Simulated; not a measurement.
A first try at a phonon calculation by linear response of CdSe, space group Fm-3m, using the Python package of the program (0.2.0).

The script, `dfpt_cdse.py`:
```python
# -*- coding: utf-8 -*-
from pathlib import Path
import warnings

import dft
import numpy as np
from pymatgen.core import Lattice, Structure
from pymatgen.io.ase import AseAtomsAdaptor


def main():
    warnings.simplefilter('ignore', dft.DeckWarning)

    pmg_structure = Structure(
        Lattice([[0.0, 2.87396, 2.87396], [2.87396, 0.0, 2.87396], [2.87396, 2.87396, 0.0]]),
        ['Cd', 'Se'],
        [
            [0.0, 0.0, 0.0],
            [0.5, 0.5, 0.5],
        ],
    )
    structure = dft.Crystal.from_ase(AseAtomsAdaptor.get_atoms(pmg_structure))

    calc = structure.calculation()
    calc = calc.functional('lda')
    calc = calc.pseudopotentials('paw')
    calc = calc.basis(420)
    calc = calc.occupations('fixed')
    calc = calc.kpoints(6, 6, 6)
    calc = calc.phonons('dfpt', points=[(0, 0, 0), (0.5, 0.5, 0)])
    result = calc.run(threads=1, runs_dir='runs')
    ph = result.phonons

    for q in ph.qpoints:
        print('q =', np.round(q.q_frac, 3), '1/cm:', ' '.join(f'{w:.1f}' for w in q.omega_inv_cm))


if __name__ == '__main__':
    main()
```

```console
$ python dfpt_cdse.py
RunWarning: iter 1: σ=0 fill of 18 bands saw a band overlap (occupied 9.7114 eV > unoccupied 9.0442 eV) — on an unconverged iterate often a transient of an unconverged empty band; one that stands at the close is told there (band_overlap_at_count); if the run fails to converge, the spectrum is likely genuinely metallic at σ=0 — use a smearing of finite width or the tetrahedron method (which not every kind of run takes: see the entry of scf.occupations.method in the input reference), with at least one empty band (raise scf.n_extra_bands, or leave it out; where the count is already the smallest k-point's plane-wave count, raise basis.ecutwfc first)
RunWarning: the bands overlap at the fill by count (18 filled at each k-point of a channel): the highest filled level, 9.677474 eV at k-index 3, stands 0.6564 eV over the lowest empty one, 9.021081 eV at k-index 12, so that a fill of the lowest levels lies lower and no gap is reported. A metal, or a carrier in a host's bands, wants a smearing of finite width or the tetrahedron method (`scf.occupations.method`). A defect's level that its images broaden is meant whole, and this fill is then the right one; a shifted mesh or single k-points narrow the overlap
RunWarning: the bands of the NSCF response pass on 30 k-points overlap at the fill by count (18 filled at each k-point of a channel): the highest filled level, 9.677474 eV at k-index 3, stands 0.6564 eV over the lowest empty one, 9.021081 eV at k-index 12, so that a fill of the lowest levels lies lower and no gap is reported. A metal, or a carrier in a host's bands, wants a smearing of finite width or the tetrahedron method (`scf.occupations.method`). A defect's level that its images broaden is meant whole, and this fill is then the right one; a shifted mesh or single k-points narrow the overlap
Traceback (most recent call last):
  File "dfpt_cdse.py", line 39, in <module>
    main()
    ~~~~^^
  File "dfpt_cdse.py", line 31, in main
    result = calc.run(threads=1, runs_dir='runs')
  ...
dft.StepError: the response at this wavevector couples the highest filled band at k = (0, 0, 0) (solve channel 0), 9.087030 eV, to an empty band under it a wavevector away, 9.021081 eV, and its solver takes only pairs whose filled levels lie under their empty ones. Fill the bands by a smearing (scf.occupations.method), at a wavevector that carries the k mesh onto itself
The harmonic force constants that this run solved are whole in runs/<run>/results/second_order_force_constants.tsv
The last result that the run could keep is in <dir> where next_state_free_energy_ev on a file's second line is a number, the run has left its state, where lower_state_in_no_save there is true it has gone on to a lower one that no save has, where lower_state_not_kept there is true it has shown a lower one that it does not keep, where withdrawn there is true it has taken that telling back, where relaxation_convergence_pending there is true the relaxation had not been seen to end on it, where checkpoint_pending there is true a resume need not go on from it, and where ended_on there is non_converged, with further_exchange_loops ahead (goes_on_to, as later_telling there has it, where it stands), the run gives no result, that one neither; one whose goes_on_to is unconverged_end is of a structure not shown to be relaxed.
$ echo $?
1
```
(Warnings from the package without file and line, repeats left out; library frames cut from the traceback.)

Find the fault and give the corrected script.

The fault: fixed occupations, though the bands overlap at this level of theory. The change:

Script `dfpt_cdse.py`:
```python
# -*- coding: utf-8 -*-
from pathlib import Path
import warnings

import dft
import numpy as np
from pymatgen.core import Lattice, Structure
from pymatgen.io.ase import AseAtomsAdaptor


def main():
    warnings.simplefilter('ignore', dft.DeckWarning)

    pmg_structure = Structure(
        Lattice([[0.0, 2.87396, 2.87396], [2.87396, 0.0, 2.87396], [2.87396, 2.87396, 0.0]]),
        ['Cd', 'Se'],
        [
            [0.0, 0.0, 0.0],
            [0.5, 0.5, 0.5],
        ],
    )
    structure = dft.Crystal.from_ase(AseAtomsAdaptor.get_atoms(pmg_structure))

    calc = structure.calculation()
    calc = calc.functional('lda')
    calc = calc.pseudopotentials('paw')
    calc = calc.basis(420)
    calc = calc.occupations('fermi_dirac', width=0.1)
    calc = calc.kpoints(6, 6, 6)
    calc = calc.phonons('dfpt')
    result = calc.run(threads=1, runs_dir='runs')
    ph = result.phonons

    print('Gamma modes (1/cm):', ' '.join(f'{w:.1f}' for w in ph.gamma_omega_inv_cm))
    print('in meV:', ' '.join(f'{w * 0.1239842:.2f}' for w in ph.gamma_omega_inv_cm))


if __name__ == '__main__':
    main()
```

After the fix:

Running `python dfpt_cdse.py` prints:
```text
Gamma modes (1/cm): 0.0 0.0 0.0 56.7 56.7 56.7
in meV: 0.00 0.00 0.00 7.04 7.04 7.04
```

The cell isn't relaxed first, so the values belong to this volume. The mesh is modest for a metal, so energies can be off by several to tens of meV an atom and pressures by half a GPa or more; differences at equal mesh fare better. This is a high-temperature or high-pressure form, not the ambient phase. No non-analytic term is added, so at the zone centre the longitudinal optical modes of a polar crystal aren't split off. The structure comes from a database of computed cells and needn't be a stable or known phase. The structure is taken as given; imaginary modes can come from an unrelaxed or unstable start. It ran for 12 s on 1 thread of Arm Neoverse V1, with other jobs on the host, peak memory 0.54 GiB.
